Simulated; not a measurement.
## Y2SO2: what symmetry allows forces and stress to be

```xyz
5
Lattice="3.7688 0.0000 0.0000 -1.8844 3.2639 0.0000 0.0000 0.0000 7.1513" Properties=species:S:1:pos:R:3 pbc="T T T"
Y     1.8844    1.0880    5.3322
Y     0.0000    2.1759    1.8996
S     0.0000    0.0000    0.0106
O     0.0000    2.1759    4.8479
O     1.8844    1.0880    2.2123
```

Level of theory: DFT PBEsol, scalar-relativistic, plane waves, PAW.

Settings: cutoff 420 eV, Γ-centred mesh 9×9×4 on the computed 5-atom cell, Gaussian smearing of 0.02 eV; no spin polarisation.

This distorted cell has space group P3m1, with 6 operations.

Without a calculation: in which directions can each atom feel a force?

A force must be left unchanged by every operation that keeps its atom in place, so it lies in the space that those operations leave fixed. Atoms that the group maps onto each other feel forces of one size.
| atom | site symmetry | operations at the site | equivalent to atom | allowed force (Cartesian) |
| --- | --- | --- | --- | --- |
| Y1 | 3m. | 6 | 1 | along (0.00, 0.00, 1.00) |
| Y2 | 3m. | 6 | 2 | along (0.00, 0.00, 1.00) |
| S3 | 3m. | 6 | 3 | along (0.00, 0.00, 1.00) |
| O4 | 3m. | 6 | 4 | along (0.00, 0.00, 1.00) |
| O5 | 3m. | 6 | 5 | along (0.00, 0.00, 1.00) |

That leaves 5 independent force components of 15, tied by 1 condition that the forces sum to zero, so 4 remain. A relaxation in this cell that keeps the symmetry moves the atoms in these directions alone.

And the stress tensor?

It must be invariant under the point group, which leaves 2 independent components: yz, xz, xy vanish; xx = yy.

Do the computed values obey this?

Yes. Forces (eV/Å):
```
Y1   0.000  0.000  0.462
Y2   0.000  0.000 -0.695
S3   0.000  0.000 -0.117
O4   0.000  0.000 -1.509
O5   0.000  0.000  1.859
```

Stress (GPa, compression positive, xx yy zz yz xz xy): -4.44 -4.44 -4.43 0.00 0.00 0.00. The program imposes the same operations on density, forces and stress, so this confirms the analysis and is no independent test of the calculation.

Time and hardware: the PBEsol single point behind this (5 atoms in its input) took 7.6 s (wall time) on one thread (processor not recorded). The program was a development build.
